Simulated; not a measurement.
MnRh:

```xyz
2
Lattice="3.0440 0.0000 0.0000 0.0000 3.0440 0.0000 0.0000 0.0000 3.0440" Properties=species:S:1:pos:R:3 pbc="T T T"
Rh    1.5220    1.5220    1.5220
Mn    0.0000    0.0000    0.0000
```

Alike in all runs: program unnamed; functional PBE; potentials or basis built-in PAW; cutoff 420 eV (not typed: the program's choice for these potentials); k mesh 9 × 9 × 9; occupations fermi-dirac, width 0.05 eV.

The same cell was started in several ways:

```tsv
start	free energy over the lowest (meV/atom)	net moment (μB)	site or absolute moments (μB)	gap
collinear spin, ferromagnetic start of up to 5.5 μB	0.0	4.08	Rh +0.52; Mn +3.48	none (metal or under the smearing width)
collinear spin, antiferromagnetic start of up to 4 μB	0.0	-4.08	Rh -0.52; Mn -3.48	none (metal or under the smearing width)
collinear spin, random start of up to 1.83 μB	0.0	-4.08	Rh -0.52; Mn -3.48	none (metal or under the smearing width)
collinear spin, ferromagnetic start of up to 4 μB	0.0	4.08	Rh +0.52; Mn +3.48	none (metal or under the smearing width)
collinear spin, ferrimagnetic start of up to 2 μB	0.0	-4.08	Rh -0.52; Mn -3.48	none (metal or under the smearing width)
no spin polarisation	631.7	-	-	none (metal or under the smearing width)
```

Allowing spin polarisation gains 632 meV/atom. A still lower state may exist.

Caveats: the starting moments weren't kept (some runs).

Cost: 6 timed runs behind this (PBE single point; inputs of 2 atoms) took 0.44 to 2.3 s of wall time each (median 0.95 s), on 2 threads of AMD EPYC 9R45 (Zen 5) or Intel Xeon Platinum 8375C (Ice Lake). Launch command: `dft run input.yaml --threads 2 --pin off --max-ram 5632MiB --backend cpu --events-out ev --progress --plain --runs-dir out`. The hosts were shared, so the times are rough. The program was a development build.
